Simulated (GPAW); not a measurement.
# TiPd (Pm-3m) in GPAW: convergence with smearing width (eV)

Aim: find how far smearing width (eV) must go before the results for TiPd settle, at r2SCAN. This setting moves, with any that are tied to it; all else stays.

All numbers are computed with GPAW 26.7.0; they aren't measurements. Logs are shortened: lines on timing, memory, paths and dates and some standing lists are left out, and cuts for length are marked. The log counts tension as positive stress, the text compression.

**1. The crystal as given**

It takes space group Pm-3m (No. 221, cubic). Conventional cell: a = 3.180 Å, b = 3.180 Å, c = 3.180 Å, α = 90.00°, β = 90.00°, γ = 90.00°. Pd (site symmetry m-3m) is surrounded by 8 Ti at 2.75 Å. Ti (site symmetry m-3m) has 8 Pd at 2.75 Å as nearest neighbours.

**2. With smearing width (eV) 0.5**

run.py reads:

```python
from ase.dft.bandgap import bandgap
from ase.io import read, write
from ase.units import GPa
from gpaw import GPAW, PW

atoms = read('TiPd.xyz')

calc = GPAW(mode=PW(600),
            xc='MGGA_X_R2SCAN+MGGA_C_R2SCAN',
            kpts={'size': (8, 8, 8), 'gamma': True},
            occupations={'name': 'marzari-vanderbilt', 'width': 0.5},
            nbands=27,
            convergence={'density': 1e-05, 'energy': 1e-05},
            maxiter=100,
            txt='gpaw.txt')
atoms.calc = calc
energy = atoms.get_potential_energy()
forces = atoms.get_forces()
stress = atoms.get_stress()
calc.write('gs.gpw')
write('result.traj', atoms)
print(f'Energy: {energy:.6f} eV')
print('Forces (eV/A):')
print(forces.round(4))
print('Stress (GPa):', (stress / GPa).round(3))
print('Fermi level:', round(calc.get_fermi_level(), 4), 'eV')
print(f'Gap: {bandgap(calc)[0]:.4f} eV, direct: {bandgap(calc, direct=True)[0]:.4f} eV')
```

TiPd.xyz reads:

```xyz
2
Lattice="3.1800000000 0.0000000000 0.0000000000 0.0000000000 3.1800000000 0.0000000000 0.0000000000 0.0000000000 3.1800000000" Properties=species:S:1:pos:R:3 pbc="T T T"
Pd     0.0000000000      0.0000000000      0.0000000000
Ti     1.5900000000      1.5900000000      1.5900000000
```

Potentials or basis: GPAW PAW data sets (gpaw-data 1.2.1), pw.

Launch:

```bash
$ OMP_NUM_THREADS=1 python run.py
```

gpaw.txt:

```text
__  _  _
 | _ |_)|_||  |
 |__||  | ||/\| - 26.7.0

Input parameters:
  mode=PW(ecut=600.0),
  convergence={'density': 1e-05, 'energy': 1e-05},
  kpts=MonkhorstPack(size=(8, 8, 8), gamma=True),
  maxiter=100,
  nbands=27,
  occupations=Occupations(name='marzari-vanderbilt', width=0.5),
  xc=XC(name='MGGA_X_R2SCAN+MGGA_C_R2SCAN')

Diagonalizing LCAO Hamiltonian
Converting LCAO to pw mode
   .-------.
  /|       |
 * |       |
 | |  Ti   |
 | .-------.
 |/       /
 Pd------*

Atoms  # Å, Bohr magnetons
|   | symbol |        x |        y |        z |    initial magnetic moments |
|---|--------|----------|----------|----------|-----------------------------|
| 0 |     Pd | 0.000000 | 0.000000 | 0.000000 | ( 0.0000,  0.0000,  0.0000) |
| 1 |     Ti | 1.590000 | 1.590000 | 1.590000 | ( 0.0000,  0.0000,  0.0000) |

Unit cell  # Å
| periodic |        x |        y |        z |  lengths |    angles |
|----------|----------|----------|----------|----------|-----------|
|      yes | 3.180000 | 0.000000 | 0.000000 | 3.180000 | 90.000000 |
|      yes | 0.000000 | 3.180000 | 0.000000 | 3.180000 | 90.000000 |
|      yes | 0.000000 | 0.000000 | 3.180000 | 3.180000 | 90.000000 |

Number of symmetries: 48
Symmetry operations  # r_c * U_cc + t_c -> r_c
|    | kind |            matrix            |
|----|------|------------------------------|
|  0 |  E   |  1, 0, 0,  0, 1, 0,  0, 0, 1 |
|  1 |  σ   |  1, 0, 0,  0, 1, 0,  0, 0,-1 |
|  2 |  σ   |  1, 0, 0,  0, 0, 1,  0, 1, 0 |
|  3 |  C4  |  1, 0, 0,  0, 0, 1,  0,-1, 0 |
|  4 |  C4  |  1, 0, 0,  0, 0,-1,  0, 1, 0 |
|  5 |  σ   |  1, 0, 0,  0, 0,-1,  0,-1, 0 |
|  6 |  σ   |  1, 0, 0,  0,-1, 0,  0, 0, 1 |
|  7 |  C2  |  1, 0, 0,  0,-1, 0,  0, 0,-1 |
|  8 |  σ   |  0, 1, 0,  1, 0, 0,  0, 0, 1 |
|  9 |  C2  |  0, 1, 0,  1, 0, 0,  0, 0,-1 |
| 10 |  C3  |  0, 1, 0,  0, 0, 1,  1, 0, 0 |
| 11 |  S6  |  0, 1, 0,  0, 0, 1, -1, 0, 0 |
| 12 |  S6  |  0, 1, 0,  0, 0,-1,  1, 0, 0 |
| 13 |  C3  |  0, 1, 0,  0, 0,-1, -1, 0, 0 |
| 14 |  C4  |  0, 1, 0, -1, 0, 0,  0, 0, 1 |
| 15 |  S4  |  0, 1, 0, -1, 0, 0,  0, 0,-1 |
| 16 |  C3  |  0, 0, 1,  1, 0, 0,  0, 1, 0 |
| 17 |  S6  |  0, 0, 1,  1, 0, 0,  0,-1, 0 |
| 18 |  σ   |  0, 0, 1,  0, 1, 0,  1, 0, 0 |
| 19 |  C4  |  0, 0, 1,  0, 1, 0, -1, 0, 0 |
| 20 |  C2  |  0, 0, 1,  0,-1, 0,  1, 0, 0 |
| 21 |  S4  |  0, 0, 1,  0,-1, 0, -1, 0, 0 |
| 22 |  S6  |  0, 0, 1, -1, 0, 0,  0, 1, 0 |
| 23 |  C3  |  0, 0, 1, -1, 0, 0,  0,-1, 0 |
| 24 |  S6  |  0, 0,-1,  1, 0, 0,  0, 1, 0 |
| 25 |  C3  |  0, 0,-1,  1, 0, 0,  0,-1, 0 |
| 26 |  C4  |  0, 0,-1,  0, 1, 0,  1, 0, 0 |
| 27 |  σ   |  0, 0,-1,  0, 1, 0, -1, 0, 0 |
| 28 |  S4  |  0, 0,-1,  0,-1, 0,  1, 0, 0 |
| 29 |  C2  |  0, 0,-1,  0,-1, 0, -1, 0, 0 |
| 30 |  C3  |  0, 0,-1, -1, 0, 0,  0, 1, 0 |
| 31 |  S6  |  0, 0,-1, -1, 0, 0,  0,-1, 0 |
| 32 |  C4  |  0,-1, 0,  1, 0, 0,  0, 0, 1 |
| 33 |  S4  |  0,-1, 0,  1, 0, 0,  0, 0,-1 |
| 34 |  S6  |  0,-1, 0,  0, 0, 1,  1, 0, 0 |
| 35 |  C3  |  0,-1, 0,  0, 0, 1, -1, 0, 0 |
| 36 |  C3  |  0,-1, 0,  0, 0,-1,  1, 0, 0 |
| 37 |  S6  |  0,-1, 0,  0, 0,-1, -1, 0, 0 |
| 38 |  σ   |  0,-1, 0, -1, 0, 0,  0, 0, 1 |
| 39 |  C2  |  0,-1, 0, -1, 0, 0,  0, 0,-1 |
| 40 |  σ   | -1, 0, 0,  0, 1, 0,  0, 0, 1 |
| 41 |  C2  | -1, 0, 0,  0, 1, 0,  0, 0,-1 |
| 42 |  C2  | -1, 0, 0,  0, 0, 1,  0, 1, 0 |
| 43 |  S4  | -1, 0, 0,  0, 0, 1,  0,-1, 0 |
| 44 |  S4  | -1, 0, 0,  0, 0,-1,  0, 1, 0 |
| 45 |  C2  | -1, 0, 0,  0, 0,-1,  0,-1, 0 |
| 46 |  C2  | -1, 0, 0,  0,-1, 0,  0, 0, 1 |
| 47 |  i   | -1, 0, 0,  0,-1, 0,  0, 0,-1 |

BZ-sampling:
  Number of BZ points: 512
  Number of IBZ points: 35

  Monkhorst-Pack size: [8, 8, 8]
  Monkhorst-Pack shift: [0.0625, 0.0625, 0.0625]

K-points  # in reciprocal-cell coordinates
|     |                                coordinates |     weight |
|-----|--------------------------------------------|------------|
|   0 | (  0.00000000,   0.00000000,   0.00000000) | 0.00195312 |
|   1 | (  0.12500000,   0.00000000,   0.00000000) | 0.01171875 |
|   2 | (  0.12500000,   0.12500000,   0.00000000) | 0.02343750 |
|   3 | (  0.12500000,   0.12500000,   0.12500000) | 0.01562500 |
|   4 | (  0.25000000,   0.00000000,   0.00000000) | 0.01171875 |
|   5 | (  0.25000000,   0.12500000,   0.00000000) | 0.04687500 |
|   6 | (  0.25000000,   0.12500000,   0.12500000) | 0.04687500 |
|   7 | (  0.25000000,   0.25000000,   0.00000000) | 0.02343750 |
|   8 | (  0.25000000,   0.25000000,   0.12500000) | 0.04687500 |
|   9 | (  0.25000000,   0.25000000,   0.25000000) | 0.01562500 |
| ... |                                            |            |
|  34 | (  0.50000000,   0.50000000,   0.50000000) | 0.00195312 |

Plane wave coefficients: 1108
Cutoff: 600.0 eV

Spin-components: 1 (collinear spins)
Bands:           27
Projectors:      12
Spin-degeneracy: 2
Datatype:        complex128

Parallelization:
  kpt:    1
  domain: 1
  band:   1

Density:
  Valence electrons: 28.0
  Components: 1
  Grid points: [18 18 18]
  Charge: 0.0  # |e|

Potential:
  Grid points: [18 18 18]

species:
  Pd:
    name:    Palladium
    Z:       46.0
    valence: 16
    core:    30
    charge:  0.0  # [|e|]
    compensation charges:
      type: gauss
      rc: 0.38  # [Å]
      lmax: 2
    cutoffs:
      filter: 2.38  # [Å]
      core: 2.28  # [Å]
    projectors
    | kind |    occ | energy [eV] | rcut [Å] |
    |------|--------|-------------|----------|
    |   5s |  0.000 |      -3.315 |    1.228 |
    |   4p |  6.000 |     -51.209 |    1.360 |
    |   5p |  0.000 |      -0.314 |    1.360 |
    |   4d | 10.000 |      -4.047 |    1.228 |
    |    s |        |      23.896 |    1.228 |
    |    d |        |      23.165 |    1.228 |

    Using partial waves for Pd as LCAO basis

  Ti:
    name:    Titanium
    Z:       22.0
    valence: 12
    core:    10
    charge:  0.0  # [|e|]
    compensation charges:
      type: gauss
      rc: 0.38  # [Å]
      lmax: 2
    cutoffs:
      filter: 2.23  # [Å]
      core: 1.02  # [Å]
    projectors
    | kind |    occ | energy [eV] | rcut [Å] |
    |------|--------|-------------|----------|
    |   3s |  2.000 |     -62.623 |    1.270 |
    |   4s |  2.000 |      -4.466 |    1.270 |
    |   3p |  6.000 |     -38.862 |    1.058 |
    |   4p |  0.000 |      -1.466 |    1.058 |
    |   3d |  2.000 |      -4.258 |    1.058 |
    |    d |        |      22.953 |    1.058 |

    Using partial waves for Ti as LCAO basis

Reference energy: -160451.505000  # eV

eigensolver:
  PPCG
  Converge bands: occupied
  niter=2

density mixing:
  MSR1-Mixer
  Pratt-step length: 0.05
  Maximum mixing coefficient: 0.75
  Old densities: 10
  SVD Regularization: 0.005
  Good broyden scale: 1.0
  Trust region scale: 1.0
  Backstep threshold: 4.0
  History deletion threshold: 6.0
  Fourier metric: weight=20.0, sigma=0.015

occupation numbers:
  Marzari-Vanderbilt:
    width: 0.5000  # eV

poisson solver:
  ecut: 4800.0  # eV

xc functional:
  name: MGGA_X_R2SCAN+MGGA_C_R2SCAN with 2 nearest neighbor stencil

convergence criteria:
[... 6 lines left out ...]
|iter     | |      energy | eigst |  dens |
|---------|-|-------------|-------|-------|
|iter:   1| |  -41.370158 | +0.24 |       |
|iter:   2| |  -29.879232 | -1.32 | -0.71 |
|iter:   3| |  -29.741017 | -1.85 | -1.10 |
|iter:   4| |  -29.344003 | -1.64 | -1.21 |
|iter:   5| |  -29.326590 | -1.81 | -1.53 |
|iter:   6| |  -29.308016 | -3.31 | -1.85 |
|iter:   7| |  -29.313732 | -3.09 | -2.08 |
|iter:   8| |  -29.309686 | -4.39 | -2.38 |
|iter:   9| |  -29.308575 | -4.57 | -2.62 |
|iter:  10| |  -29.308629 | -5.68 | -3.22 |
|iter:  11| |  -29.308630c| -5.62 | -3.45 |
|iter:  12| |  -29.308630c| -7.55c| -4.28 |
|iter:  13| |  -29.308630c| -7.93c| -4.69 |
|iter:  14| |  -29.308630c| -8.03c| -5.03c|

Converged in 14 steps
Energy contributions relative to reference atoms: (reference = -160451.505000)

Energy contributions:
  Kinetic:          -0.136524
  Coulomb:          -5.599436
  Zero:             -0.249997
  External:          0.000000
  Xc:              -23.208752
  Entropy:          -0.113921
  Spinorbit:         0.000000
  ----------------------------
  Free energy:     -29.308630
  Extrapolated:    -29.308630

dipole moment: (-9.497279, -9.497279, -9.497279)  # |e|*Ang

Fermi level: 9.615
Eigenvalues  # (at kpt = [0.000, 0.000, 0.000])
| band index |      eig [eV] | occ [0-2] |
|------------|---------------|-----------|
|          0 |       -50.426 |     2.000 |
|        ... |               |           |
|          5 |       -25.524 |     2.000 |
|          6 |       -25.524 |     2.000 |
|          7 |         1.887 |     2.000 |
|          8 |         4.207 |     2.000 |
|          9 |         4.207 |     2.000 |
|         10 |         6.418 |     2.000 |
[... 8 lines left out ...]
|         19 |        17.956 |     0.000 |
|         20 |        17.956 |     0.000 |
|        ... |               |           |
|         26 |        28.157 |     0.000 |

No gap
No difference between direct/indirect transitions

Forces  # eV/Ang
|       x |       y |       z |
|---------|---------|---------|
| 0.00000 | 0.00000 | 0.00000 |  # Pd   0
| 0.00000 | 0.00000 | 0.00000 |  # Ti   1

Stress tensor  # eV/Ang^3
|        x |        y |        z |
|----------|----------|----------|
| 0.018690 | 0.000000 | 0.000000 |
| 0.000000 | 0.018690 | 0.000000 |
| 0.000000 | 0.000000 | 0.018690 |

# Writing to gs.gpw (mode='')
```

Wall time 83 s (1 thread of Intel Xeon Platinum 8259CL at 2.50GHz (Skylake/Cascade Lake), shared host); peak memory 0.3 GiB.

What came out:

| Quantity | Value |
| --- | --- |
| Free energy | -29.3086 eV |
| Pressure | -3.0 GPa |
| Band gap on the k mesh | none (metal or under the smearing width) |

**3. With smearing width (eV) 0.3**

Edit run.py of step 2 so:

```diff
@@ -10,3 +10,3 @@
             kpts={'size': (8, 8, 8), 'gamma': True},
-            occupations={'name': 'marzari-vanderbilt', 'width': 0.5},
+            occupations={'name': 'marzari-vanderbilt', 'width': 0.3},
             nbands=27,
```

TiPd.xyz is that of step 2.

Potentials or basis: GPAW PAW data sets (gpaw-data 1.2.1), pw.

Launch:

```bash
$ OMP_NUM_THREADS=1 python run.py
```

Wall time 80 s (1 thread of Intel Xeon Platinum 8259CL at 2.50GHz (Skylake/Cascade Lake), shared host); peak memory 0.3 GiB.

What came out:

```yaml
Free_energy: -29.2727 eV
Pressure: -3.2 GPa
Band_gap_on_the_k_mesh: none (metal or under the smearing width)
```

**4. With smearing width (eV) 0.2**

Edit run.py of step 3 so:

```diff
@@ -10,3 +10,3 @@
             kpts={'size': (8, 8, 8), 'gamma': True},
-            occupations={'name': 'marzari-vanderbilt', 'width': 0.3},
+            occupations={'name': 'marzari-vanderbilt', 'width': 0.2},
             nbands=27,
```

TiPd.xyz is that of step 3.

Launch:

```bash
$ OMP_NUM_THREADS=1 python run.py
```

Wall time 79 s (1 thread of Intel Xeon Platinum 8259CL at 2.50GHz (Skylake/Cascade Lake), shared host); peak memory 0.3 GiB.

It converged, with:

| Item | Value |
| --- | --- |
| Free energy | -29.2652 eV |
| Pressure | -3.3 GPa |
| Band gap on the k mesh | none (metal or under the smearing width) |

**5. With smearing width (eV) 0.15**

Edit run.py of step 4 so:

```diff
@@ -10,3 +10,3 @@
             kpts={'size': (8, 8, 8), 'gamma': True},
-            occupations={'name': 'marzari-vanderbilt', 'width': 0.2},
+            occupations={'name': 'marzari-vanderbilt', 'width': 0.15},
             nbands=27,
```

TiPd.xyz is that of step 4.

Launch:

```bash
$ OMP_NUM_THREADS=1 python run.py
```

Wall time 87 s (1 thread of Intel Xeon Platinum 8259CL at 2.50GHz (Skylake/Cascade Lake), shared host); peak memory 0.3 GiB.

Results (log left out):

```
Free energy            : -29.2645 eV
Pressure               : -3.2 GPa
Band gap on the k mesh : none (metal or under the smearing width)
```

**6. With smearing width (eV) 0.1**

Edit run.py of step 5 so:

```diff
@@ -10,3 +10,3 @@
             kpts={'size': (8, 8, 8), 'gamma': True},
-            occupations={'name': 'marzari-vanderbilt', 'width': 0.15},
+            occupations={'name': 'marzari-vanderbilt', 'width': 0.1},
             nbands=27,
```

TiPd.xyz is that of step 5.

Potentials or basis: GPAW PAW data sets (gpaw-data 1.2.1), pw.

Launch:

```bash
$ OMP_NUM_THREADS=1 python run.py
```

It took 82 s on 1 thread of Intel Xeon Platinum 8259CL at 2.50GHz (Skylake/Cascade Lake), shared host; peak memory 0.3 GiB.

It converged, with:

```
Free energy            : -29.2646 eV
Pressure               : -3.2 GPa
Band gap on the k mesh : none (metal or under the smearing width)
```

**7. With smearing width (eV) 0.05**

Edit run.py of step 6 so:

```diff
@@ -10,3 +10,3 @@
             kpts={'size': (8, 8, 8), 'gamma': True},
-            occupations={'name': 'marzari-vanderbilt', 'width': 0.1},
+            occupations={'name': 'marzari-vanderbilt', 'width': 0.05},
             nbands=27,
```

TiPd.xyz is that of step 6.

Launch:

```bash
$ OMP_NUM_THREADS=1 python run.py
```

It took 85 s on 1 thread of Intel Xeon Platinum 8259CL at 2.50GHz (Skylake/Cascade Lake), shared host; peak memory 0.3 GiB.

It converged, with:

| Item | Value |
| --- | --- |
| Free energy | -29.2642 eV |
| Pressure | -3.1 GPa |
| Band gap on the k mesh | none (metal or under the smearing width) |

**8. With smearing width (eV) 0.025**

Edit run.py of step 7 so:

```diff
@@ -10,3 +10,3 @@
             kpts={'size': (8, 8, 8), 'gamma': True},
-            occupations={'name': 'marzari-vanderbilt', 'width': 0.05},
+            occupations={'name': 'marzari-vanderbilt', 'width': 0.025},
             nbands=27,
```

TiPd.xyz is that of step 7.

Launch:

```bash
$ OMP_NUM_THREADS=1 python run.py
```

Wall time 91 s (1 thread of Intel Xeon Platinum 8259CL at 2.50GHz (Skylake/Cascade Lake), shared host); peak memory 0.3 GiB.

It converged, with:

```yaml
Free_energy: -29.2641 eV
Pressure: -3.2 GPa
Band_gap_on_the_k_mesh: none (metal or under the smearing width)
```

**9. With smearing width (eV) 0.01**

Edit run.py of step 8 so:

```diff
@@ -10,3 +10,3 @@
             kpts={'size': (8, 8, 8), 'gamma': True},
-            occupations={'name': 'marzari-vanderbilt', 'width': 0.025},
+            occupations={'name': 'marzari-vanderbilt', 'width': 0.01},
             nbands=27,
```

TiPd.xyz is that of step 8.

Potentials or basis: GPAW PAW data sets (gpaw-data 1.2.1), pw.

Launch:

```bash
$ OMP_NUM_THREADS=1 python run.py
```

It took 83 s on 1 thread of Intel Xeon Platinum 8259CL at 2.50GHz (Skylake/Cascade Lake), shared host; peak memory 0.3 GiB.

Results (log left out):

```yaml
Free_energy: -29.2642 eV
Pressure: -3.2 GPa
Band_gap_on_the_k_mesh: none (metal or under the smearing width)
```

**10. The series at a glance**

| smearing width (eV) | energy less the tightest run, at zero smearing (meV/atom) | pressure (GPa) | SCF cycles | CPU time (s) | peak memory (GiB) |
| --- | --- | --- | --- | --- | --- |
| 0.5 | -22.20 | -2.99 | 14 | 83 | 0.3 |
| 0.3 | -4.23 | -3.23 | 14 | 80 | 0.3 |
| 0.2 | -0.50 | -3.26 | 14 | 79 | 0.3 |
| 0.15 | -0.12 | -3.24 | 14 | 87 | 0.3 |
| 0.1 | -0.19 | -3.18 | 14 | 82 | 0.3 |
| 0.05 | -0.01 | -3.14 | 15 | 85 | 0.3 |
| 0.025 | 0.05 | -3.19 | 16 | 91 | 0.3 |
| 0.01 | 0.00 | -3.23 | 15 | 83 | 0.3 |

Against the tightest run, the energy stays within 1 meV/atom from 0.2 on; the pressure stays within 0.1 GPa from 0.3 on. Narrower smearing needs a denser k mesh, so at a fixed mesh the narrowest width isn't the most accurate. The tightest run that finished is the yardstick and may itself not be fully converged.

Caveats: this smearing can pin the Fermi level at a band edge; the PAW data sets were made with another functional, which shifts forces and pressure a little.
